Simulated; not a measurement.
**How much do the gradients of AlN with arsenic replacing N depend on the method?**

Cell: a supercell of AlN (wurtzite type, P6_3mc) built from a structure deposited in the COD, with the ions relaxed around the defect (PBE).

Space group P3m1 (No. 156); a = 6.2260, c = 9.9620 Å, γ = 120.00°.

```csv
site,Wyckoff,site symmetry,x,y,z
Al1,1a,3m.,0.0000,0.0000,0.9501
Al2,1a,3m.,0.0000,0.0000,0.4992
Al3,3d,.m.,0.0045,0.5022,0.0006
Al4,3d,.m.,0.9936,0.4968,0.5045
Al9,3d,.m.,0.1837,0.8163,0.2643
Al10,3d,.m.,0.1710,0.8290,0.7428
Al15,1c,3m.,0.6667,0.3333,0.2480
Al16,1c,3m.,0.6667,0.3333,0.7563
As,1a,3m.,0.0000,0.0000,0.1747
N18,1a,3m.,0.0000,0.0000,0.6943
N19,3d,.m.,0.0030,0.5015,0.1932
N20,3d,.m.,0.9931,0.4965,0.6905
N25,3d,.m.,0.1698,0.8302,0.4519
N26,3d,.m.,0.1725,0.8275,0.9293
N31,1c,3m.,0.6667,0.3333,0.4392
N32,1c,3m.,0.6667,0.3333,0.9469
```

One atom of each set is listed.

First run. The numbers come from a DFT calculation (PBE, plane waves and PAW, scalar-relativistic, 420 eV cutoff, Γ-centred 4×4×2 k-points, Fermi–Dirac smearing 0.01 eV).

```tsv
site	V_zz (10²¹ V/m²)	η
Al1	2.83	0.00
Al2	1.54	0.00
Al3	0.60	0.85
Al4	-0.37	0.75
Al9	-0.56	0.72
Al10	-0.78	0.58
Al15	0.88	0.00
As	5.91	0.00
N18	0.79	0.00
N19	-2.94	0.47
N20	-0.74	0.79
N25	-1.14	0.62
N26	-1.89	0.50
N31	-0.25	0.00
```

Second run. The same atoms and settings, except that the functional is r2SCAN and the cutoff is 500 eV.

Task: Given the first result, estimate the second.

Result: 

```json
{"site": "Al1", "V_zz": "2.85", "η": "0.00", "change of V_zz": "+0.02"}
{"site": "Al2", "V_zz": "1.56", "η": "0.00", "change of V_zz": "+0.02"}
{"site": "Al3", "V_zz": "0.60", "η": "0.82", "change of V_zz": "0.00"}
{"site": "Al4", "V_zz": "-0.37", "η": "0.69", "change of V_zz": "0.00"}
{"site": "Al9", "V_zz": "-0.56", "η": "0.65", "change of V_zz": "0.00"}
{"site": "Al10", "V_zz": "-0.78", "η": "0.54", "change of V_zz": "0.00"}
{"site": "Al15", "V_zz": "0.91", "η": "0.00", "change of V_zz": "+0.03"}
{"site": "As", "V_zz": "5.83", "η": "0.00", "change of V_zz": "-0.08"}
{"site": "N18", "V_zz": "0.83", "η": "0.00", "change of V_zz": "+0.04"}
{"site": "N19", "V_zz": "-3.02", "η": "0.48", "change of V_zz": "-0.08"}
{"site": "N20", "V_zz": "-0.78", "η": "0.78", "change of V_zz": "-0.04"}
{"site": "N25", "V_zz": "-1.17", "η": "0.59", "change of V_zz": "-0.03"}
{"site": "N26", "V_zz": "-1.96", "η": "0.49", "change of V_zz": "-0.07"}
{"site": "N31", "V_zz": "-0.26", "η": "0.00", "change of V_zz": "-0.01"}
```

The largest change of V_zz is on As, from 5.91 to 5.83. In per cent, |V_zz| changes by 0 to +3 on Al, -1 on As, +2 to +5 on N (all sites that start above 0.5). The table leaves out 2 of the 16 sites, with |V_zz| up to 0.15; their tensors move by 0.01 at most along any direction. The statements above cover all sites.

The defect repeats with the cell of 32 atoms, so it feels its images: sites between two images don't show the values beside a lone defect, and zeros or small values of η there can come from the images' arrangement. Al and N carry a gradient in the pure host already, so the values there aren't the defect's effect alone. The relaxation keeps the site symmetry 3m of the start, so the impurity can move only along its axis; a start off the site could end lower.
For the first run: The cell keeps the host's lattice, where the PBE pressure is 15 GPa.
For the second run: With these PAW files V_zz is typically within 2 to 3 % of all-electron values, but misses above 10 % occur on Al. The cell keeps the host's lattice, where the r2SCAN pressure is 11 GPa.

Of two timed runs behind this (inputs of 32 atoms), the shorter needed 41 s of wall time and the longer 67 s, on one thread of AMD EPYC 9R14 (Zen 4). Launch command: `dft run input.yaml --threads 1 --pin off --max-ram 3072MiB --backend cpu --events-out ev --progress --plain --runs-dir out`. The machines were shared, and the program was a development build.
